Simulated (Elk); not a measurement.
An Elk run on ScPt with settings drawn from a wide range, so not all are converged; totals and levels move with the basis, and no second program has checked them. These are results of Elk 11.2.3 with local patches, DFT, LDA (Perdew-Zunger), all-electron APW+lo, Dirac cores, scalar-relativistic bands with second-variational spin-orbit coupling, not measurements. Elk's input is in atomic units.

Command: `OMP_NUM_THREADS=1 elk` The run took 0.02 s on 1 thread of Arm Neoverse N1, on a shared host, peak memory 0.04 GiB.

```
tasks
  0
  110
  115

xctype
  2

rgkmax
  7

gmaxvr
  14

lmaxapw
  7

lmaxo
  7

lmaxi
  3

nrmtscf
  1.5

nempty
  8

epspot
  1e-05

epsengy
  0.0001

maxscl
  60

swidth
  0.002

stype
  3

lradstp
  4

mixtype
  1

hmaxvr
  6

tforce
  .true.

spinorb
  .true.

sppath
  './'

avec
  6.25729479682 0.00000000000 0.00000000000
  0.00000000000 6.25729479682 0.00000000000
  0.00000000000 0.00000000000 6.25729479682

atoms
  2
  'Sc.in'
  1
  0.500000000000 0.500000000000 0.500000000000   0.000 0.000 0.000
  'Pt.in'
  1
  0.000000000000 0.000000000000 0.000000000000   0.000 0.000 0.000

ngridk
  7 7 7
```

Muffin-tin radii in the species files: Sc 2.18, Pt 2.54 bohr.

Structure from Materials Project entry mp-892 (possibly hypothetical), not relaxed further. The listed cell was then made from it by scaling, straining or moving an atom.

Task: What does the run give?

Result: It refused before any iteration.
```
Error(init0): requested spin-polarised run with spin-unpolarised
 exchange-correlation functional
```
